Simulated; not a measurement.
## Gradients around a point defect in Si3N4 with Al replacing Si

Defect: Al replacing Si, cell charge -1, 42 atoms; a supercell of Si3N4 (space group P6_3) built from a structure deposited in the COD, with the ions relaxed around the defect (PBE).

```xyz
42
Lattice="7.5950 0.0000 0.0000 -3.7975 6.5775 0.0000 0.0000 0.0000 8.7069" Properties=species:S:1:pos:R:3 pbc="T T T"
Al    5.1470    1.1218    0.9456
Si    5.1863    1.1245    3.8535
Si    5.1855    1.1252    6.7446
Si    1.5916    5.0538    2.4147
Si    1.6100    5.0397    5.2983
Si    1.5911    5.0543    8.1822
Si    3.9924    3.9198    0.9453
Si    4.0320    3.8921    3.8450
Si    4.0315    3.8926    6.7528
Si   -1.3634    5.4407    2.3951
Si   -1.3678    5.4378    5.2983
Si   -1.3639    5.4408    8.2013
Si    2.1927    1.5531    0.9448
Si    2.2107    1.5352    3.8473
Si    2.2104    1.5349    6.7496
Si   -0.2267    2.6719    2.3854
Si   -0.2220    2.6772    5.2982
Si   -0.2270    2.6720    8.2112
N    -0.9806    2.2029    0.9449
N    -1.0294    2.1842    3.8525
N    -1.0302    2.1848    6.7441
N     5.1933    0.1514    2.4839
N     5.2383    0.1849    5.2991
N     5.1918    0.1517    8.1140
N     2.4183    4.6488    0.9449
N     2.4354    4.5546    3.8557
N     2.4352    4.5552    6.7412
N     4.8175    4.4308    2.3964
N     4.8318    4.4088    5.2988
N     4.8179    4.4304    8.2011
N    -1.4022    6.3941    0.9446
N    -1.4143    6.3862    3.8524
N    -1.4133    6.3863    6.7440
N     1.3559    1.9651    2.4117
N     1.3651    1.9724    5.2985
N     1.3555    1.9651    8.1850
N    -0.0025    4.3850   -0.5242
N    -0.0022    4.3851    2.4138
N     0.0066    4.3920    5.2975
N     3.7250    2.2553    0.9457
N     3.8123    2.1819    3.8632
N     3.8117    2.1824    6.7349
```

Sites (sets of like atoms) are named by element and the number of their first atom in this list.

The defect sits at fractional position (0.7630, 0.1706, 0.1086).

All values are calculated (DFT, PBE, plane waves and PAW, scalar-relativistic, 420 eV cutoff, Γ-centred 3×3×2 k-points, Fermi–Dirac smearing 0.01 eV, cell charge -1), not measured.

V_zz is the principal component of the electric field gradient with the largest magnitude, η = (V_xx − V_yy)/V_zz and C_Q = eQV_zz/h.

Moments used: Q(27Al) = 146.6 mb; Q(14N) = 20.44 mb. A dash for C_Q marks nuclei without such a moment.

The last gradient column comes from a run on the pure host: its own cell of 14 atoms at the same lattice, PBE, 4×4×10 k-points, ions relaxed with PBE. Small differences can come from the two k-meshes. Its pressure is 6 GPa.

(1) What gradients do the nuclei at and around the defect feel?

Results:

(1) The run is not spin-polarised.

```json
{"site": "Al", "atoms alike": "1", "distance (Å)": "0.00", "to the next image (Å)": "7.59", "V_zz (10²¹ V/m²)": "0.92", "η": "0.13", "C_Q (MHz)": "3.25", "V_zz (η) in the pure host": "Si 0.99 (0.42)"}
{"site": "N40", "atoms alike": "1", "distance (Å)": "1.82", "to the next image (Å)": "5.94", "V_zz (10²¹ V/m²)": "-3.37", "η": "0.95", "C_Q (MHz)": "-1.67", "V_zz (η) in the pure host": "-4.83 (0.00)"}
{"site": "N24", "atoms alike": "1", "distance (Å)": "1.82", "to the next image (Å)": "6.92", "V_zz (10²¹ V/m²)": "-3.17", "η": "0.82", "C_Q (MHz)": "-1.57", "V_zz (η) in the pure host": "-4.90 (0.07)"}
{"site": "N22", "atoms alike": "1", "distance (Å)": "1.82", "to the next image (Å)": "6.92", "V_zz (10²¹ V/m²)": "-3.17", "η": "0.82", "C_Q (MHz)": "-1.57", "V_zz (η) in the pure host": "-4.90 (0.07)"}
{"site": "N19", "atoms alike": "1", "distance (Å)": "1.82", "to the next image (Å)": "5.97", "V_zz (10²¹ V/m²)": "-3.65", "η": "0.87", "C_Q (MHz)": "-1.81", "V_zz (η) in the pure host": "-4.90 (0.07)"}
{"site": "Si3", "atoms alike": "1", "distance (Å)": "2.91", "to the next image (Å)": "5.80", "V_zz (10²¹ V/m²)": "-1.80", "η": "0.68", "C_Q (MHz)": "–", "V_zz (η) in the pure host": "0.99 (0.42)"}
{"site": "Si2", "atoms alike": "1", "distance (Å)": "2.91", "to the next image (Å)": "5.80", "V_zz (10²¹ V/m²)": "-1.80", "η": "0.67", "C_Q (MHz)": "–", "V_zz (η) in the pure host": "0.99 (0.42)"}
{"site": "Si13", "atoms alike": "1", "distance (Å)": "2.99", "to the next image (Å)": "4.66", "V_zz (10²¹ V/m²)": "2.26", "η": "0.98", "C_Q (MHz)": "–", "V_zz (η) in the pure host": "0.99 (0.42)"}
{"site": "Si7", "atoms alike": "1", "distance (Å)": "3.03", "to the next image (Å)": "4.61", "V_zz (10²¹ V/m²)": "-2.20", "η": "0.33", "C_Q (MHz)": "–", "V_zz (η) in the pure host": "0.99 (0.42)"}
{"site": "Si11", "atoms alike": "1", "distance (Å)": "5.61", "to the next image (Å)": "5.61", "V_zz (10²¹ V/m²)": "1.03", "η": "0.34", "C_Q (MHz)": "–", "V_zz (η) in the pure host": "0.99 (0.42)"}
{"site": "N35", "atoms alike": "1", "distance (Å)": "5.83", "to the next image (Å)": "5.83", "V_zz (10²¹ V/m²)": "-4.92", "η": "0.03", "C_Q (MHz)": "-2.43", "V_zz (η) in the pure host": "-4.90 (0.07)"}
```

The nearest sites are listed, then the nearest (where missing) and the farthest of each element: 11 of 42 sites, with |V_zz| up to 5.02 on the others.

Against the pure host, among the host's own atoms, the gradient tensor moves most on N40 at 1.82 Å, by 2.33 along its most changed direction (V_zz from -4.83 to -3.37); on N35, the farthest listed (5.83 Å), it moves by 0.11. On Si3, Si2 and Si7 the largest value lies along another axis than in the host, so the two V_zz can't be compared directly.

The impurity has 4 N at 1.82 Å.

The defect repeats with the cell of 42 atoms, so it feels its images. Si11 and N35 lie about as near to a second image as to the first, so V_zz and η there (zeros too) aren't those beside a lone defect. A uniform background compensates the cell's charge. The cell keeps the host's lattice, and with the defect in it the PBE pressure is 7 GPa (in a charged cell this depends on the convention for the mean potential). Where η is near 1 the sign of V_zz means little.

Cost: of two timed runs behind this (inputs of 14 to 42 atoms), the shorter took 72 s of wall time and the longer 12 min, on 1 to 4 threads of Arm Neoverse N1 or Arm Neoverse V2. Launch command of the longer: `dft run input.yaml --threads 1 --pin off --max-ram 3072MiB --backend cpu --events-out ev --progress --plain --runs-dir out`. The machines were shared, and the program was a development build.
